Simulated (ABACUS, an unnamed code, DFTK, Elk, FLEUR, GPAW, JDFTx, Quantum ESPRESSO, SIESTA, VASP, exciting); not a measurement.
Ca: programs and potentials compared

```xyz
1
Lattice="0.0000 2.7942 2.7942 2.7942 0.0000 2.7942 2.7942 2.7942 0.0000" Properties=species:S:1:pos:R:3 pbc="T T T"
Ca    0.0000    0.0000    0.0000
```

Alike in all runs: task equation of state; functional PBE; k mesh 8 × 8 × 8; occupations fermi-dirac, width 0.05 eV; no spin polarisation; no spin-orbit coupling.

| program and potentials | plane-wave cutoff (eV) | notes | equilibrium volume (Å³/atom) | bulk modulus (GPa) |
| --- | --- | --- | --- | --- |
| JDFTx, PseudoDojo-SR-PBE-0.5-standard | 925 | - | 42.15 | 17.3 |
| Elk, all-electron APW+lo, large basis | - | - | 42.17 | 17.2 |
| FLEUR, all-electron, FLAPW | - | - | 42.16 | 17.2 |
| SIESTA, files PseudoDojo sr-pbe-0.4.1-standard, DZP (energy shift 0.003 Ry; two zetas on semicore shells; d shell added on Ca) | - | atomic basis | 42.45 | 17.2 |
| DFTK, PseudoDojo SR PBE 0.4.1 standard (PBE) | 1034 | - | 42.14 | 17.3 |
| ABACUS, PseudoDojo NC SR 0.4.1 PBE standard, plane waves | 925 | - | 42.15 | 17.3 |
| GPAW, GPAW PAW data sets (gpaw-data 1.2.1) | 600 | - | 42.38 | 17.3 |
| exciting, all-electron LAPW+lo, shipped species files, valence relativity iora* | - | - | 42.20 | 17.9 |
| unnamed code, unnamed-code PAW (earlier soft set) | 420 | - | 42.16 | 17.3 |
| VASP, PBE PAW files Ca_sv, 520 eV | 520 | - | 42.26 | 17.2 |
| unnamed code, all-electron LAPW, scalar-relativistic | - | - | 42.17 | 17.2 |
| Quantum ESPRESSO, SSSP 1.3 efficiency PBE | 748 | - | 42.17 | 17.3 |

The equilibrium volume spans 42.14 (DFTK, PseudoDojo SR PBE 0.4.1 standard (PBE)) to 42.45 Å³/atom (SIESTA, files PseudoDojo sr-pbe-0.4.1-standard, DZP (energy shift 0.003 Ry; two zetas on semicore shells; d shell added on Ca)), with all-electron results at 42.16 to 42.20. The bulk modulus spans 17.2 (VASP, PBE PAW files Ca_sv, 520 eV) to 17.9 GPa (exciting, all-electron LAPW+lo, shipped species files, valence relativity iora*), with all-electron results at 17.2 to 17.9. Rows in atomic bases carry the error of their basis and grid, which can be large. For a metal such a mesh isn't converged, which the comparison doesn't need.

The functional is the same throughout but for its coding, so the spread measures potentials, basis and numerics; runs on potential files found faulty are left out.

Run times: PBE equation of state in the unnamed code (2 runs), 5.2 to 7.5 s each on one thread. Each time covers all that its run computed. The hosts were shared with other jobs. The unnamed code was a development build. The version of Quantum ESPRESSO was 7.5.
